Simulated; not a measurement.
# HfNi under changes of volume

One of the cells (15.881 Å³/atom); the others are scaled copies at fixed shape and fractional positions:

```
Hf Ni
1.0
     1.60093   -4.91694    0.00000
     1.60093    4.91694    0.00000
     0.00000    0.00000    4.03489
Hf Ni
2 2
Direct
  0.13899 0.86101 0.25000
  0.86101 0.13899 0.75000
  0.41575 0.58425 0.25000
  0.58425 0.41575 0.75000
```

The cell comes from a database or a generator and needn't be the stable form of this composition.

- Program: an electronic-structure code
- Functional: PBE
- Potentials or basis: built-in PAW
- Cutoff: 420 eV (not typed: the program's choice for these potentials)
- k mesh: 9 × 9 × 7
- Occupations: fermi-dirac, width 0.05 eV
- Spin: collinear spin, ferromagnetic start
- Starting moments: [0.0, 0.0, 1.0, 1.0] μB

```tsv
volume (Å³/atom)	energy over the lowest point (meV/atom)	pressure (GPa)	largest force (eV/Å)
14.928	?	?	?
15.245	40.87	12.6	0.340
15.563	19.94	8.6	0.271
15.881	6.64	5.0	0.208
16.198	0.21	1.7	0.150
16.516	0.00	-1.3	0.098
16.834	5.41	-4.0	0.061
```

What does the run at 14.928 Å³/atom give?

Energy over the lowest point 70.23 meV/atom; pressure 17.1 GPa; largest force 0.415 eV/Å.

Worked out: A Birch-Murnaghan fit of order 3 (a polynomial in V^(-2/3)) to the other rows has its minimum at 16.37 Å³/atom with B0 = V·E''(V) = 153 GPa and B' = 4.1 at fixed shape and positions, which overstates the stiffness. It gives 70.12 meV/atom at 14.928 Å³/atom, against the run's 70.23, and -dE/dV = 17.0 GPa, against 17.1.

Energies are extrapolated to zero smearing.

Caveats: the starting moments weren't kept.

Timing: 7 timed runs behind this (PBE single point; inputs of 4 atoms) took 32 to 43 s of wall time each (median 35 s), on 2 threads of Arm Neoverse V1. Launch command: `dft run input.yaml --threads 2 --pin off --max-ram 5120MiB --backend cpu --events-out ev --progress --plain --runs-dir out`. The hosts were shared, so the times are rough. The program was a development build.
